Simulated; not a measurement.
Runs of the program on Te3As2 (Kalgoorlieite). Symmetry: C2/m, No. 12, monoclinic system. Conventional cell: a = 14.357 Å, b = 4.020 Å, c = 9.899 Å, α = 90.00°, β = 95.11°, γ = 90.00°. Te (site symmetry m) has 3 As at 2.76 to 2.82 Å as nearest neighbours. Te (site symmetry m) is surrounded by 3 As at 2.65 to 2.95 Å. Te (site symmetry m) is surrounded by 3 As at 2.74 to 2.99 Å. As (site symmetry m) has 3 Te at 2.65 to 2.74 Å as nearest neighbours. As (site symmetry m) is surrounded by 6 Te at 2.76 to 2.99 Å.

| level | gap on the mesh (eV) | pressure (GPa) | relaxed volume (Å³/atom) | largest force (eV/Å) |
| --- | --- | --- | --- | --- |
| r2SCAN+D3(BJ) | 0.64 | 0.0 | 29.07 | 0.01 |
| r2SCAN+D4 | 0.64 | 0.0 | 29.47 | 0.01 |
| r2SCAN+rVV10 | 0.63 | 0.0 | (a) | 0.01 |
| r2SCAN+D3(BJ)-ATM | 0.64 | 0.0 | (b) | 0.01 |
| r2SCAN | 0.57 | 0.0 | 30.72 | 0.01 |

Alike in all rows: task relaxation of cell and atoms; potentials or basis built-in PAW; no spin polarisation; cell relaxed; k mesh 7 × 7 × 3; cutoff (eV) 500; smearing fermi-dirac 0.05 eV.

Problem. Estimate the missing entries.

Solution. (a) 29.19; (b) 29.35.

Caveats: odd divisions of the mesh miss points on the zone boundary, where band edges often lie, so the gap on the mesh can be too wide; the plane-wave basis is chosen anew once the cell has moved, so the energies of steps on either side of that aren't comparable; spin-orbit coupling is left out, which moves the levels of the heavy elements; the PAW data sets come from PBE, with cores solved anew for the run's functional, which leaves a small shift of forces and pressure; the dispersion damping was fitted for another functional or another form of the correction (some runs).

A k mesh can miss the band edges, and the runs leave out spin-orbit coupling on As, Te.

Cost: 5 timed runs behind this (inputs of 10 atoms) took 4.4 to 5.6 min of wall time each (median 4.8 min), on 4 threads of Arm Neoverse V2. Of these: r2SCAN+D3(BJ) cell relaxation, 4.4 min; r2SCAN cell relaxation, 4.8 min; r2SCAN+D4 cell relaxation, 5.2 min. Launch command: `dft run input.yaml --threads 4 --pin off --max-ram 11264MiB --backend cpu --events-out ev --progress --plain --runs-dir out`. This isn't a like-for-like benchmark. The hosts were shared, and the program was a development build.
